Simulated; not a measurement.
# What internal relaxation does to the elastic constants of AlGaAs₂

Level of theory: DFT PBE, scalar-relativistic, plane waves, PAW. Cutoff 420 eV, 12×12×12 k-points (Γ-centred), fixed occupations. No spin polarisation.

Relaxed structure:
```yaml
crystal:
  lattice:
    - [2.02869, 1.17127, 6.62358]
    - [-2.02869, 1.17127, 6.62358]
    - [0.00000, -2.34253, 6.62358]
  atoms:
    - { symbol: Al, position: [0.99973, 0.99973, 0.99973] }
    - { symbol: Ga, position: [0.50016, 0.50016, 0.50016] }
    - { symbol: As, position: [0.12465, 0.12465, 0.12465] }
    - { symbol: As, position: [0.62546, 0.62546, 0.62546] }
```

Clamped-ion constants (GPa, Voigt order; atoms follow the strain homogeneously):
C11 = 142.4, C12 = 31.7, C13 = 18.2, C14 = -19.0, C22 = 142.4, C23 = 18.2, C24 = 19.0, C33 = 155.1, C44 = 41.4, C55 = 41.4, C56 = -19.0, C66 = 55.3 GPa; the others vanish.

What are the constants once the atoms relax in each strained cell?

Answers

C11 = 124.8, C12 = 37.6, C13 = 29.8, C14 = -10.8, C22 = 124.8, C23 = 29.8, C24 = 10.8, C33 = 132.1, C44 = 35.6, C55 = 35.6, C56 = -10.8, C66 = 43.6 GPa; the others vanish.
The Voigt shear modulus goes from 52.4 to 41.9 GPa and the Voigt bulk modulus doesn't change. Relaxation subtracts ΛᵀK⁻¹Λ/V, with Λ the forces that a strain puts on the atoms and K the zone-centre force constants. At a stable cell this can only lower the diagonal constants, and it acts only for strains that share their symmetry with an optical mode; elsewhere, and where the coupling is weak, the constants hardly move.

Cost: 2 runs of about 51 core-minutes in all, on Intel Xeon Processor @ 2.70GHz, Intel Xeon 6975P-C (Granite Rapids) (shared hosts).